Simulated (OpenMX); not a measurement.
## Cu2O (Cuprite) in OpenMX: convergence with VNA

Input of the first run (VNA 1 3); the others differ in this setting and in those tied to it:

Contents of Cu2O.dat:

```
System.CurrrentDirectory             ./
System.Name                          Cu2O
DATA.PATH                            ./DFT_DATA13
level.of.stdout                      1
level.of.fileout                     1
Species.Number                       2
<Definition.of.Atomic.Species
  Cu  Cu6.0H-s2p2d1          Cu_PBE13H
  O   O6.0-s2p2              O_PBE13
Definition.of.Atomic.Species>

Atoms.Number                         6
Atoms.SpeciesAndCoordinates.Unit     Ang
<Atoms.SpeciesAndCoordinates
    1  Cu    3.1399948800    1.1106799800    3.3828532200   9.500  9.500
    2  Cu    3.1548324600    3.1197385800    1.1279372400   9.500  9.500
    3  Cu    1.1056915200    3.1899689400    3.2688471000   9.500  9.500
    4  Cu    1.1789677800    1.1546943000    1.1036722800   9.500  9.500
    5  O     1.9573038600    2.2397120400    2.2128271800   3.000  3.000
    6  O     0.0267613200    0.0484063800    0.0421314000   3.000  3.000
Atoms.SpeciesAndCoordinates>

Atoms.UnitVectors.Unit               Ang
<Atoms.UnitVectors
     4.2600000000    0.0000000000    0.0000000000
     0.0000000000    4.2600000000    0.0000000000
     0.0000000000    0.0000000000    4.2600000000
Atoms.UnitVectors>

scf.XcType                           GGA-PBE
scf.SpinPolarization                 off
scf.ElectronicTemperature            580.226
scf.energycutoff                     500.0
scf.maxIter                          100
scf.EigenvalueSolver                 band
scf.Kgrid                            5 5 5
scf.Mixing.Type                      rmm-diisk
scf.Init.Mixing.Weight               0.05
scf.Min.Mixing.Weight                0.001
scf.Max.Mixing.Weight                0.3
scf.Mixing.History                   25
scf.Mixing.StartPulay                8
scf.criterion                        1.0e-8
scf.stress.tensor                    on
MD.Type                              nomd
scf.BufferL.VNA                      1
scf.RadialF.VNA                      3
```

Potentials or basis: OpenMX 2013 PBE set, Cu6.0H-s2p2d1, O6.0-s2p2, grid cutoff 500 Ry.

Launch:

```sh
$ openmx Cu2O.dat -nt 1 > Cu2O.std
```

The cell isn't the ideal one: atoms moved at random, drawn with an rms of 0.15 Å.

Hardware: 1 thread of Intel(R) Xeon(R) 6975P-C (Granite Rapids), with other jobs on the host.

The values tried are 1 3, 2 4, 3 6, 4 8, 5 10, 6 12, 6 16, loosest first. From which on does the gap on the mesh stay within 0.01 eV of the tightest run that finished?

From 2 4 on.

```csv
VNA,"energy less the tightest run, at zero smearing (meV/atom)",pressure (GPa),largest force (eV/Å),gap on the mesh (eV),SCF cycles,CPU time (s),peak memory (GiB)
1 3,47.83,9.99,5.076,0.553,21,72,0.93
2 4,25.52,9.80,5.092,0.621,21,75,0.94
3 6,5.95,9.52,5.149,0.618,21,82,0.95
4 8,2.15,9.51,5.112,0.612,21,87,0.97
5 10,-0.69,9.38,5.143,0.608,21,93,1
6 12,-0.03,9.33,5.123,0.617,21,100,1
6 16,0.00,9.34,5.121,0.617,21,120,1.1
```

Against the tightest run, the energy stays within 1 meV/atom from 5 10 on; the pressure stays within 0.1 GPa from 5 10 on; the largest force stays within 0.005 eV/Å from 6 12 on. The tightest run that finished is the yardstick and may itself not be fully converged.

Caveat, for the tightest run too: the transition metal has a single d function, too few for pressures, volumes and moments; an odd mesh through Γ misses points on the zone boundary, where band edges often lie; the basis of atomic orbitals isn't converged, which shifts pressures, moduli and gaps.
